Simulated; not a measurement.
# Random displacements in CdTe

Level of theory: DFT PBE, scalar-relativistic, plane waves, PAW. Cutoff 420 eV, Γ-centred 4×4×4 k-points, Gaussian smearing of 0.05 eV. Spin–orbit coupling is left out, which matters for the heavy elements here. No spin polarisation. Energies are free energies at this smearing, counted from the undisturbed cell; pressure is positive in compression.

The undisturbed cell (as given, not relaxed at this level):

```
Cd Te
1.0
     6.41000    0.00000    0.00000
     0.00000   -6.41000    0.00000
     0.00000    0.00000   -6.41000
Cd Te
4 4
Direct
  0.00000 0.50000 0.50000
  0.50000 0.00000 0.50000
  0.50000 0.50000 0.00000
  0.00000 0.00000 0.00000
  0.75000 0.75000 0.75000
  0.25000 0.25000 0.75000
  0.25000 0.75000 0.25000
  0.75000 0.25000 0.25000
```

The atoms are displaced (Å, in the unstrained cell):

```csv
atom,ux,uy,uz
Cd1,-0.014,-0.199,-0.255
Cd2,-0.052,-0.011,-0.008
Cd3,0.024,-0.124,-0.284
Cd4,0.313,-0.234,0.288
Te5,-0.268,0.102,-0.021
Te6,-0.068,0.002,0.292
Te7,-0.090,-0.005,0.120
Te8,0.154,0.469,-0.132
```

The cell is not strained.

**Question.** What are the energy change, the stress and the forces?

**Answer.** ΔE = 235.0 meV/atom; stress (xx, yy, zz, yz, xz, xy; compression positive) (6.97, 5.90, 6.53, -2.07, 4.39, 0.97) GPa; gap on the mesh 0.68 eV.
| atom | Fx (eV/Å) | Fy | Fz |
| --- | --- | --- | --- |
| Cd1 | -0.62 | -0.16 | 1.39 |
| Cd2 | -0.35 | 1.07 | 0.31 |
| Cd3 | 0.91 | 2.04 | 0.04 |
| Cd4 | -2.04 | 1.90 | -1.85 |
| Te5 | 0.66 | -0.69 | -0.30 |
| Te6 | 1.93 | -1.74 | 0.19 |
| Te7 | -1.08 | -0.45 | -0.90 |
| Te8 | 0.59 | -1.97 | 1.12 |

Cost: 1 run of about 1.2 core-minutes, on Intel Xeon Platinum 8259CL (Skylake/Cascade Lake) (shared hosts).